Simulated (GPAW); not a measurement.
# V (Im-3m) in GPAW: a series of runs, part 2 of 2

GPAW 26.7.0. Earlier steps stand in the parts before.

## 5. Single point, PBE, collinear spin, ferromagnetic start

Contents of run.py:

```python
from ase import Atoms
from ase.dft.bandgap import bandgap
from ase.io import write
from ase.units import GPa
from gpaw import GPAW, PW

atoms = Atoms(['V'],
              cell=[[-1.51435, 1.51435, 1.51435],
                    [1.51435, -1.51435, 1.51435],
                    [1.51435, 1.51435, -1.51435]],
              scaled_positions=[[0.0, 0.0, 0.0]],
              pbc=True)
atoms.set_initial_magnetic_moments([2.0])

calc = GPAW(mode=PW(600),
            xc='PBE',
            kpts={'size': (12, 12, 12), 'gamma': True},
            occupations={'name': 'methfessel-paxton', 'order': 0, 'width': 0.028000000000000004},
            nbands=15,
            convergence={'density': 1e-05, 'energy': 1e-05},
            maxiter=150,
            txt='gpaw.txt')
atoms.calc = calc
energy = atoms.get_potential_energy()
forces = atoms.get_forces()
stress = atoms.get_stress()
calc.write('gs.gpw')
write('result.traj', atoms)
print(f'Energy: {energy:.6f} eV')
print('Forces (eV/A):')
print(forces.round(4))
print('Stress (GPa):', (stress / GPa).round(3))
print('Moments:', calc.get_magnetic_moments().round(3))
print('Fermi level:', round(calc.get_fermi_level(), 4), 'eV')
print(f'Gap: {bandgap(calc)[0]:.4f} eV, direct: {bandgap(calc, direct=True)[0]:.4f} eV')
```

Potentials or basis: GPAW PAW data sets (gpaw-data 1.2.1), pw.

Command:

```
$ OMP_NUM_THREADS=1 python run.py
```

gpaw.txt:

```text
__  _  _
 | _ |_)|_||  |
 |__||  | ||/\| - 26.7.0

Input parameters:
  mode=PW(ecut=600.0),
  convergence={'density': 1e-05, 'energy': 1e-05},
  kpts=MonkhorstPack(size=(12, 12, 12), gamma=True),
  maxiter=150,
  nbands=15,
  occupations=Occupations(name='methfessel-paxton', order=0, width=0.028000000000000004),
  xc=XC(name='PBE')

Diagonalizing LCAO Hamiltonian
Converting LCAO to pw mode

       V

Atoms  # Å, Bohr magnetons
|   | symbol |        x |        y |        z |    initial magnetic moments |
|---|--------|----------|----------|----------|-----------------------------|
| 0 |      V | 0.000000 | 0.000000 | 0.000000 | ( 0.0000,  0.0000,  2.0000) |

Unit cell  # Å
| periodic |         x |         y |         z |  lengths |     angles |
|----------|-----------|-----------|-----------|----------|------------|
|      yes | -1.514350 |  1.514350 |  1.514350 | 2.622931 | 109.471221 |
|      yes |  1.514350 | -1.514350 |  1.514350 | 2.622931 | 109.471221 |
|      yes |  1.514350 |  1.514350 | -1.514350 | 2.622931 | 109.471221 |

Number of symmetries: 48
Symmetry operations  # r_c * U_cc + t_c -> r_c
|    | kind |            matrix            |
|----|------|------------------------------|
|  0 |  σ   |  1, 1, 1,  0, 0,-1,  0,-1, 0 |
|  1 |  C4  |  1, 1, 1,  0, 0,-1, -1, 0, 0 |
|  2 |  C2  |  1, 1, 1,  0,-1, 0,  0, 0,-1 |
|  3 |  S6  |  1, 1, 1,  0,-1, 0, -1, 0, 0 |
|  4 |  S6  |  1, 1, 1, -1, 0, 0,  0, 0,-1 |
[... 170 lines left out ...]
|iter:  16| |   -8.500027c| -7.96c| -4.68 |  +0.1109|
|iter:  17| |   -8.500027c| -9.15c| -5.57c|  +0.1109|

Converged in 17 steps
Energy contributions relative to reference atoms: (reference = -25820.495562)

Energy contributions:
  Kinetic:          -3.531400
  Coulomb:           2.405737
  Zero:              0.144420
  External:          0.000000
  Xc:               -7.518455
  Entropy:          -0.000656
  Spinorbit:         0.000000
  ----------------------------
  Free energy:      -8.500354
  Extrapolated:     -8.500027

dipole moment: (-3.666388, -3.666388, -3.666388)  # |e|*Ang

Total magnetic moment: (0.000000, 0.000000, 0.110925)

Local magnetic moments
|        x |        y |        z |
|----------|----------|----------|
| 0.000000 | 0.000000 | 0.092407 |  # V    0

Fermi level: 9.092
Eigenvalues  # (at kpt = [-0.000, -0.000, -0.000])
| band index |      eig [eV] | occ [0-1] |      eig [eV] | occ [0-1] |
|------------|---------------|-----------|---------------|-----------|
|          0 |       -54.697 |     1.000 |       -54.606 |     1.000 |
|          1 |       -28.062 |     1.000 |       -27.973 |     1.000 |
|          2 |       -28.062 |     1.000 |       -27.973 |     1.000 |
|          3 |       -28.062 |     1.000 |       -27.973 |     1.000 |
|          4 |         2.599 |     1.000 |         2.654 |     1.000 |
|          5 |         9.473 |     0.000 |         9.583 |     0.000 |
|          6 |         9.473 |     0.000 |         9.583 |     0.000 |
|          7 |         9.473 |     0.000 |         9.583 |     0.000 |
|          8 |        11.414 |     0.000 |        11.468 |     0.000 |
|          9 |        11.414 |     0.000 |        11.468 |     0.000 |
|         10 |        29.582 |     0.000 |        29.629 |     0.000 |
|         11 |        29.582 |     0.000 |        29.629 |     0.000 |
|         12 |        29.582 |     0.000 |        29.629 |     0.000 |
|        ... |               |           |               |           |
|         14 |        35.918 |     0.000 |        35.936 |     0.000 |

No gap
No difference between direct/indirect transitions

Forces  # eV/Ang
|        x |        y |       z |
|----------|----------|---------|
| -0.00000 | -0.00000 | 0.00000 |  # V    0

Stress tensor  # eV/Ang^3
|        x |        y |        z |
|----------|----------|----------|
| 0.026217 | 0.000000 | 0.000000 |
| 0.000000 | 0.026217 | 0.000000 |
| 0.000000 | 0.000000 | 0.026217 |

# Writing to gs.gpw (mode='')
```

stdout:

```text
Energy: -8.500027 eV
Forces (eV/A):
[[-0. -0.  0.]]
Stress (GPa): [4.2 4.2 4.2 0.  0.  0. ]
Moments: [0.092]
Fermi level: 9.0917 eV
Gap: 0.0000 eV, direct: 0.0000 eV
```

What came out:

```yaml
Free_energy: -8.5004 eV
Pressure: -4.2 GPa
Band_gap_on_the_k_mesh: none (metal or under the smearing width)
Net_moment: 0.11 μB per cell
Site_moments: V +0.09 μB
```

Levels at points of the mesh, in eV from the Fermi level:
Spin up:
| k point | band 3 | band 4 | band 5 | band 6 | band 7 | band 8 | band 9 | band 10 |
| --- | --- | --- | --- | --- | --- | --- | --- | --- |
| (0.00, 0.00, 0.00) | -37.15 | -37.15 | -6.49 | 0.38 | 0.38 | 0.38 | 2.32 | 2.32 |
| (0.50, 0.50, 0.00) | -37.41 | -37.16 | -3.04 | -1.08 | 1.53 | 2.31 | 2.66 | 3.94 |
| (0.50, 0.50, 0.50) | -37.71 | -37.71 | -2.82 | -2.82 | 3.56 | 3.56 | 3.56 | 9.93 |
Spin down:
| k point | band 3 | band 4 | band 5 | band 6 | band 7 | band 8 | band 9 | band 10 |
| --- | --- | --- | --- | --- | --- | --- | --- | --- |
| (0.00, 0.00, 0.00) | -37.06 | -37.06 | -6.44 | 0.49 | 0.49 | 0.49 | 2.38 | 2.38 |
| (0.50, 0.50, 0.00) | -37.32 | -37.07 | -2.97 | -0.97 | 1.58 | 2.39 | 2.72 | 4.05 |
| (0.50, 0.50, 0.50) | -37.62 | -37.62 | -2.77 | -2.77 | 3.67 | 3.67 | 3.67 | 10.01 |

## 6. Summary

```csv
task,level,potentials or basis,cell,smearing,eigensolver,optimizer,fmax,max steps,convergence,gap on the mesh (eV),pressure (GPa),moment (μB),relaxed volume (Å³/atom)
relaxation of cell and atoms,BLYP+D3(BJ),"PAW data sets generated in the run's folder for this functional, pw",relaxed,fermi-dirac 0.05 eV,davidson,BFGS,0.01 eV/Å,40,density=1e-05 forces=0.0001,none,-0.1,0.00,12.34
relaxation of cell and atoms,BLYP+D4,"PAW data sets generated in the run's folder for this functional, pw",relaxed,fermi-dirac 0.05 eV,davidson,BFGS,0.02 eV/Å,40,density=1e-05 forces=0.0001,none,0.1,0.00,13.26
single point,PBE,"GPAW PAW data sets (gpaw-data 1.2.1), pw",as given,gaussian 0.027 eV,-,-,-,-,-,none,-4.2,0.11,-
single point,PBE,"GPAW PAW data sets (gpaw-data 1.2.1), pw",as given,gaussian 0.028 eV,-,-,-,-,-,none,-4.2,0.11,-
```

Alike in all rows: spin collinear, ferromagnetic start; k mesh 12 × 12 × 12; cutoff (eV) 600.

Caveats: each step starts from the last one's moments, so a moment once lost doesn't come back (some runs); the real-space grid changes only in steps as the cell moves (some runs); pairwise dispersion overbinds metals, which lowers pressure and volume (some runs); the volume moved by -11 % from the deposited cell, more than functionals usually miss (some runs).

Total energies depend on the potentials used, so only differences within one code and one set of settings carry meaning.
